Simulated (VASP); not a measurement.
Crystal: Cs2InAgCl6.

```xyz
10
Lattice="0.0000 5.2345 5.2345 5.2345 0.0000 5.2345 5.2345 5.2345 0.0000" Properties=species:S:1:pos:R:3 pbc="T T T"
Cs    7.8517    7.8517    7.8517
Cs    2.6172    2.6172    2.6172
In    0.0000    0.0000    0.0000
Ag    5.2345    5.2345    5.2345
Cl    5.2345    5.2345    7.9586
Cl    5.2345    5.2345    2.5104
Cl    5.2345    7.9586    5.2345
Cl    7.9586    5.2345    5.2345
Cl    5.2345    2.5104    5.2345
Cl    2.5104    5.2345    5.2345
```

```yaml
Program: VASP 6.6.1
Task: relaxation of cell and atoms
Functional: PBEsol
Dispersion: rVV10
Potentials_or_basis: VASP PAW PBE potentials, release 64 (Cs_sv, In_d, Ag, Cl)
Cutoff: 600 eV
k_mesh: 4 × 4 × 4
Occupations: fermi-dirac, width 0.05 eV
Spin: no spin polarisation
```

At the start: pressure -0.7 GPa; volume 28.69 Å³/atom.

Task: How do energy, volume and symmetry change on relaxing?

Result: Over 5 steps the energy falls by 7.2 meV/atom and the volume is 27.70 Å³/atom (-3.4 %); space group Fm-3m (No. 225, to 0.05 Å).

The path:
```tsv
step	energy change (eV)	largest force (eV/Å)	pressure (GPa)	volume (Å³)
1	0.0000	0.3352	-0.66	286.85
2	-0.0430	0.2479	-0.32	281.99
3	-0.0671	0.0671	0.45	273.57
4	-0.0681	0.1000	0.32	274.95
5	-0.0718	0.0199	-0.07	276.98
```

Final structure:
```cif
data_structure
_symmetry_space_group_name_H-M 'P 1'
_symmetry_Int_Tables_number 1
_cell_length_a 7.3168
_cell_length_b 7.3168
_cell_length_c 7.3168
_cell_angle_alpha 60.000
_cell_angle_beta 60.000
_cell_angle_gamma 60.000
_cell_volume 276.98
loop_
_atom_site_label
_atom_site_type_symbol
_atom_site_fract_x
_atom_site_fract_y
_atom_site_fract_z
_atom_site_occupancy
Cs1 Cs 0.75000 0.75000 0.75000 1
Cs2 Cs 0.25000 0.25000 0.25000 1
In1 In 0.00000 0.00000 0.00000 1
Ag1 Ag 0.50000 0.50000 0.50000 1
Cl1 Cl 0.75552 0.75552 0.24448 1
Cl2 Cl 0.24448 0.24448 0.75552 1
Cl3 Cl 0.75552 0.24448 0.75552 1
Cl4 Cl 0.24448 0.75552 0.75552 1
Cl5 Cl 0.24448 0.75552 0.24448 1
Cl6 Cl 0.75552 0.24448 0.24448 1
```

Caveat: the PAW data sets were made with another functional, which shifts forces and pressure a little.

Time and hardware: the VASP run behind this (10 atoms in its input) took 27 min of wall time on one MPI rank of Intel Xeon 6975P-C (Granite Rapids). Launch command: `mpirun -np 1 vasp_std > vasp.out`. The host was shared with other jobs, which can slow a run.
